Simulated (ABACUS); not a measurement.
# Pa (P-1) in ABACUS: convergence with basis

Aim: find how far basis must go before the results for Pa settle, at PBE. This setting moves, with any that are tied to it; all else stays.

Program: ABACUS 3.10.1. These are calculated values, not measurements. Logs are shortened: lines on timing, memory, paths and dates and some standing lists are left out, and cuts for length are marked.

## Step 1: The cell of the first run

The typed cell holds 1 atom: a = 3.265 Å, b = 3.197 Å, c = 3.228 Å, α = 106.22°, β = 105.36°, γ = 118.83°.

The cell isn't the ideal one: cell strained at random.

## Step 2: With basis SZ

INPUT reads:

```
INPUT_PARAMETERS
suffix              Pa
calculation         scf
basis_type          lcao
pseudo_dir          ./
orbital_dir         ./
symmetry            1
dft_functional      pbe
ecutwfc             100
pseudo_rcut         7
nspin               1
nbands              16
ks_solver           genelpa
smearing_method     fd
smearing_sigma      0.00734986
scf_thr             1e-07
scf_nmax            100
mixing_type         broyden
mixing_beta         0.7
cal_force           1
cal_stress          1
out_mul             1
```

STRU reads:

```
ATOMIC_SPECIES
Pa 231.0359 Pa.upf

NUMERICAL_ORBITAL
Pa_confined-atom_8au_2s1p2d1f.orb

LATTICE_CONSTANT
1.8897261246

LATTICE_VECTORS
-1.9775280000 1.9832420000 1.6773860000
1.9157280000 -1.9898500000 1.6104840000
1.9405740000 1.9528960000 -1.6853950000

ATOMIC_POSITIONS
Direct

Pa
0.0
1
-0.0079290000 0.0366440000 -0.0066820000 1 1 1
```

KPT reads:

```
K_POINTS
0
Gamma
8 8 8 0 0 0
```

Potentials or basis: PseudoDojo NC SR 0.4.1 PBE standard, unnamed-code NC actinides, SZ LCAO (the cutoffs set its grid).

Run with:

```sh
$ OMP_NUM_THREADS=1 mpirun -np 4 abacus > log
```

It took 11 s on 4 MPI ranks of Intel Xeon Platinum 8259CL at 2.50GHz (Skylake/Cascade Lake), shared host; peak memory 0.4 GiB.

What came out:

| Quantity | Value |
| --- | --- |
| Free energy | -5259.8144 eV |
| Pressure | 8.6 GPa |
| Band gap on the k mesh | none (metal or under the smearing width) |

## Step 3: With basis DZP

INPUT is that of step 2.

Changes to STRU since step 2:

```diff
@@ -4,3 +4,3 @@
 NUMERICAL_ORBITAL
-Pa_confined-atom_8au_2s1p2d1f.orb
+Pa_confined-atom_8au_3s2p3d2f.orb
```

KPT is that of step 2.

Potentials or basis: PseudoDojo NC SR 0.4.1 PBE standard, unnamed-code NC actinides, DZP LCAO (the cutoffs set its grid).

Run with:

```sh
$ OMP_NUM_THREADS=1 mpirun -np 4 abacus > log
```

It took 18 s on 4 MPI ranks of Intel Xeon Platinum 8259CL at 2.50GHz (Skylake/Cascade Lake), shared host; peak memory 0.52 GiB.

Results:

* Free energy: -5260.1912 eV
* Pressure: 0.6 GPa
* Band gap on the k mesh: none (metal or under the smearing width)

## Step 4: With basis TZDP

INPUT is that of step 3.

Changes to STRU since step 3:

```diff
@@ -4,3 +4,3 @@
 NUMERICAL_ORBITAL
-Pa_confined-atom_8au_3s2p3d2f.orb
+Pa_confined-atom_8au_4s3p4d3f.orb
```

KPT is that of step 3.

Potentials or basis: PseudoDojo NC SR 0.4.1 PBE standard, unnamed-code NC actinides, TZDP LCAO (the cutoffs set its grid).

Run with:

```sh
$ OMP_NUM_THREADS=1 mpirun -np 4 abacus > log
```

Wall time 35 s (4 MPI ranks of Intel Xeon Platinum 8259CL at 2.50GHz (Skylake/Cascade Lake), shared host); peak memory 0.6 GiB.

It converged, with:

- Free energy: -5260.3140 eV
- Pressure: -0.6 GPa
- Band gap on the k mesh: none (metal or under the smearing width)

## Step 5: With basis pw

INPUT reads:

```
INPUT_PARAMETERS
suffix              Pa
calculation         scf
basis_type          pw
pseudo_dir          ./
symmetry            1
dft_functional      pbe
ecutwfc             100
pseudo_rcut         7
nspin               1
nbands              16
ks_solver           dav
smearing_method     fd
smearing_sigma      0.00734986
scf_thr             1e-08
scf_nmax            100
mixing_type         broyden
mixing_beta         0.7
cal_force           1
cal_stress          1
kpar                4
```

Changes to STRU since step 4:

```diff
@@ -2,5 +2,2 @@
 Pa 231.0359 Pa.upf
-
-NUMERICAL_ORBITAL
-Pa_confined-atom_8au_4s3p4d3f.orb
```

KPT is that of step 4.

Potentials or basis: PseudoDojo NC SR 0.4.1 PBE standard, unnamed-code NC actinides, plane waves.

Run with:

```sh
$ OMP_NUM_THREADS=1 mpirun -np 4 abacus > log
```

running log:

```text
[... set-up lines left out ...]
 PW ALGORITHM --------------- ION=   1  ELEC=   1--------------------------------

 Density error is 0.546677308653
                          Error Threshold = 0.01
----------------------------------------------------------
     Energy           Rydberg                 eV
----------------------------------------------------------
 E_KohnSham     -386.4414151384      -5257.8051890653
 E_Harris       -397.4495676966      -5407.5787883111
 E_Fermi        1.8892077946         25.7039907128
----------------------------------------------------------

 PW ALGORITHM --------------- ION=   1  ELEC=   2--------------------------------

 Density error is 0.229921388093
                          Error Threshold = 0.00237685786371
----------------------------------------------------------
     Energy           Rydberg                 eV
----------------------------------------------------------
 E_KohnSham     -386.5661558860      -5259.5023740053
 E_Harris       -379.7594681932      -5166.8926368777
 E_Fermi        1.7225845327         23.4369649309
----------------------------------------------------------

 PW ALGORITHM --------------- ION=   1  ELEC=   3--------------------------------

 Density error is 0.0110226417286
                          Error Threshold = 0.000999658209098
----------------------------------------------------------
     Energy           Rydberg                 eV
----------------------------------------------------------
 E_KohnSham     -386.6286883379      -5260.3531716617
 E_Harris       -388.1221715312      -5280.6730529571
 E_Fermi        1.8065681364         24.5796204809
----------------------------------------------------------

 PW ALGORITHM --------------- ION=   1  ELEC=   4--------------------------------

 Density error is 0.000615050932978
                          Error Threshold = 4.7924529255e-05
----------------------------------------------------------
     Energy           Rydberg                 eV
----------------------------------------------------------
 E_KohnSham     -386.6321605570      -5260.4004136260
 E_Harris       -386.2821043067      -5255.6376540012
 E_Fermi        1.7883410309         24.3316279880
----------------------------------------------------------

 PW ALGORITHM --------------- ION=   1  ELEC=   5--------------------------------

 Density error is 2.45958649911e-05
                          Error Threshold = 2.67413449121e-06
----------------------------------------------------------
     Energy           Rydberg                 eV
----------------------------------------------------------
 E_KohnSham     -386.6323034190      -5260.4023573629
 E_Harris       -386.5635318929      -5259.4666727486
 E_Fermi        1.7914229055         24.3735590432
----------------------------------------------------------

 PW ALGORITHM --------------- ION=   1  ELEC=   6--------------------------------

 Density error is 3.17178940014e-06
                          Error Threshold = 1.0693854344e-07
----------------------------------------------------------
     Energy           Rydberg                 eV
----------------------------------------------------------
 E_KohnSham     -386.6323184922      -5260.4025624440
 E_Harris       -386.6577135616      -5260.7480800902
 E_Fermi        1.7922363426         24.3846264227
----------------------------------------------------------

 PW ALGORITHM --------------- ION=   1  ELEC=   7--------------------------------

 Density error is 2.47608164995e-08
                          Error Threshold = 1.37903886962e-08
----------------------------------------------------------
     Energy           Rydberg                 eV
----------------------------------------------------------
 E_KohnSham     -386.6323193253      -5260.4025737795
 E_Harris       -386.6303628455      -5260.3759545066
 E_Fermi        1.7919635044         24.3809142684
----------------------------------------------------------

 PW ALGORITHM --------------- ION=   1  ELEC=   8--------------------------------

 Density error is 2.82323585354e-09
                          Error Threshold = 1.07655723911e-10
----------------------------------------------------------
     Energy           Rydberg                 eV
----------------------------------------------------------
 E_KohnSham     -386.6323193612      -5260.4025742683
 E_KS(sigma->0) -386.6288382358      -5260.3552111272
 E_Harris       -386.6330238074      -5260.4121587502
 E_band         -39.2412622968       -533.9047639491
 E_one_elec     -139.2048090676      -1893.9785923214
 E_Hartree      70.6514256067        961.2619600748
 E_xc           -41.6661657095       -566.8972674616
 E_Ewald        -276.4058079400      -3760.6939482778
 E_entropy(-TS) -0.0069622508        -0.0947262823
 E_descf        0.0000000000         0.0000000000
 E_exx          0.0000000000         0.0000000000
 E_Fermi        1.7919942810         24.3813330056
----------------------------------------------------------

 charge density convergence is achieved
 final etot is -5260.4025743 eV
 EFERMI = 24.381333006 eV

 STATE ENERGY(eV) AND OCCUPATIONS    NSPIN == 1
 1/65 kpoint (Cartesian) = 0.0000 0.0000 0.0000 (2849 pws)
       1       -65.2661     0.00390625
       2       -65.2173     0.00390625
       3       -65.2072     0.00390625
       4       -65.2032     0.00390625
       5       -65.1971     0.00390625
       6       -17.5895     0.00390625
[... 8 lines left out ...]
      15        26.2438    3.18393e-11
      16        26.3934    7.13964e-12

 2/65 kpoint (Cartesian) = 0.0010453 0.031844 0.038102 (2842 pws)
       1       -65.2662     0.00781250
       2       -65.2171     0.00781250
       3       -65.2072     0.00781250
       4       -65.2031     0.00781250
       5       -65.1963     0.00781250
       6       -17.5108     0.00781250
[... 8 lines left out ...]
      15        26.0723    3.54034e-10
      16        26.2361    6.88415e-11

 3/65 kpoint (Cartesian) = 0.0020906 0.063689 0.076204 (2848 pws)
       1       -65.2665     0.00781250
       2       -65.2165     0.00781250
       3       -65.2072     0.00781250
       4       -65.2027     0.00781250
       5       -65.1944     0.00781250
       6       -17.3150     0.00781250
[... 8 lines left out ...]
      15        25.6899    1.62167e-08
      16        26.1387    1.82209e-10

 4/65 kpoint (Cartesian) = 0.0031359 0.095533 0.11431 (2847 pws)
       1       -65.2669     0.00781250
       2       -65.2159     0.00781250
       3       -65.2073     0.00781250
       4       -65.2024     0.00781250
       5       -65.1925     0.00781250
       6       -17.1104     0.00781250
[... 8 lines left out ...]
      15        25.9808    8.83446e-10
      16        26.4143    1.15836e-11

 5/65 kpoint (Cartesian) = 0.0041813 0.12738 0.15241 (2850 pws)
       1       -65.2670     0.00390625
       2       -65.2157     0.00390625
       3       -65.2073     0.00390625
       4       -65.2022     0.00390625
       5       -65.1917     0.00390625
       6       -17.0228     0.00390625
[... 8 lines left out ...]
      15        26.2358    3.45102e-11
      16        26.4963    2.55020e-12

 6/65 kpoint (Cartesian) = 0.033169 0.00039003 0.038643 (2854 pws)
       1       -65.2662     0.00781250
       2       -65.2174     0.00781250
       3       -65.2068     0.00781250
       4       -65.2031     0.00781250
       5       -65.1962     0.00781250
       6       -17.5045     0.00781250
[... 8 lines left out ...]
      15        26.1147    2.31710e-10
      16        26.2436    6.38478e-11

[... levels at 59 further k points ...]

------------------------------------------------------------------------------------------
 TOTAL-FORCE (eV/Angstrom)
------------------------------------------------------------------------------------------
                       Pa1         0.0000000000         0.0000000000         0.0000000000
------------------------------------------------------------------------------------------

----------------------------------------------------------------
 TOTAL-STRESS (KBAR)
----------------------------------------------------------------
         2.9040234061         4.9023655724        11.2327650270
         4.9023655724         7.1902418546         2.5144245881
        11.2327650270         2.5144245881       -28.7040652775
----------------------------------------------------------------
 TOTAL-PRESSURE: -6.203267 KBAR

 --------------------------------------------
 !FINAL_ETOT_IS -5260.4025742683443241 eV
 --------------------------------------------
```

stdout:

```text
[... set-up lines left out ...]
 Self-consistent calculations for electrons
 ---------------------------------------------------------
 SPIN    KPOINTS         PROCESSORS  THREADS
 1       260             4           4
 ---------------------------------------------------------
[... 21 lines left out ...]
 TOTAL-STRESS (KBAR)
----------------------------------------------------------------
         2.9040234061         4.9023655724        11.2327650270
         4.9023655724         7.1902418546         2.5144245881
        11.2327650270         2.5144245881       -28.7040652775
----------------------------------------------------------------
 TOTAL-PRESSURE: -6.203267 KBAR
```

Run time: 1.9 min. Hardware: 4 MPI ranks of Intel Xeon Platinum 8259CL at 2.50GHz (Skylake/Cascade Lake), shared host; peak memory 0.52 GiB.

What came out:

```yaml
Free_energy: -5260.4026 eV
Pressure: -0.6 GPa
Band_gap_on_the_k_mesh: none (metal or under the smearing width)
```

## Step 6: Summary

| basis | energy less the tightest run, at zero smearing (meV/atom) | pressure (GPa) | SCF cycles | CPU time (s) |
| --- | --- | --- | --- | --- |
| SZ | 589.94 | 8.59 | 10 | 43 |
| DZP | 212.27 | 0.61 | 10 | 73 |
| TZDP | 89.12 | -0.56 | 11 | 140 |
| pw | 0.00 | -0.62 | 8 | 450 |

Against the tightest run, the pressure stays within 0.1 GPa from TZDP on. Not settled before the last step: the energy (to 1 meV/atom). The tightest run that finished is the yardstick and may itself not be fully converged.

Caveats: spin-orbit coupling is left out, which moves the levels of the heavy elements.
